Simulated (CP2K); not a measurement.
CdAu:

```
Au Cd
1.0
     3.32000    0.00000    0.00000
     0.00000    3.32000    0.00000
     0.00000    0.00000    3.32000
Au Cd
1 1
Direct
  0.00000 0.00000 0.00000
  0.50000 0.50000 0.50000
```

```yaml
Program: CP2K 2026.2
Task: relaxation of cell and atoms
Functional: BEEF-vdW
Potentials_or_basis: POTENTIAL_UZH Au GTH-PBE-q11, Cd GTH-PBE-q12; TZVP-MOLOPT-PBE-GTH basis
Density_cutoff: 9524 eV
k_mesh: 6 × 6 × 6
Occupations: fermi-dirac, width 0.05 eV
Spin: no spin polarisation
```

At the start: pressure 12.7 GPa; volume 18.30 Å³/atom.

Q: Where does the relaxation end?

A: Over 7 steps the energy falls by 79.5 meV/atom and the volume is 20.64 Å³/atom (+12.8 %); space group Pm-3m (No. 221, to 0.05 Å).

The path:
```csv
step,energy change (eV),largest force (eV/Å),volume (Å³)
1,0.0000,0.0000,36.59
2,-0.0226,0.0000,36.89
3,-0.1526,0.0000,40.26
4,-0.1586,0.0000,41.05
5,-0.1590,0.0000,41.27
6,-0.1590,0.0000,41.29
7,-0.1590,0.0000,41.29
```

Final structure:
```yaml
crystal:
  lattice:
    - [3.45627, 0.00000, 0.00000]
    - [0.00000, 3.45627, 0.00000]
    - [0.00000, 0.00000, 3.45627]
  atoms:
    - { symbol: Au, position: [0.00000, 0.00000, 0.00000] }
    - { symbol: Cd, position: [0.50000, 0.50000, 0.50000] }
```

Caveat: with these potentials and basis sets, volumes of gold and of layered tellurides can stand 1.5 % and more from those of plane-wave programs; the potentials were made for another functional, which shifts forces and pressure; the basis of atomic orbitals isn't converged, which shifts pressures, moduli and gaps.

Time and hardware: the BEEF-vdW cell relaxation behind this (2 atoms in its input) took 5.4 min of wall time on one thread of Arm Neoverse V1. Command: `OMP_NUM_THREADS=1 cp2k.psmp -i cdau_vcrelax.inp -o cdau_vcrelax.out`. The host was shared with other jobs, which can slow a run.
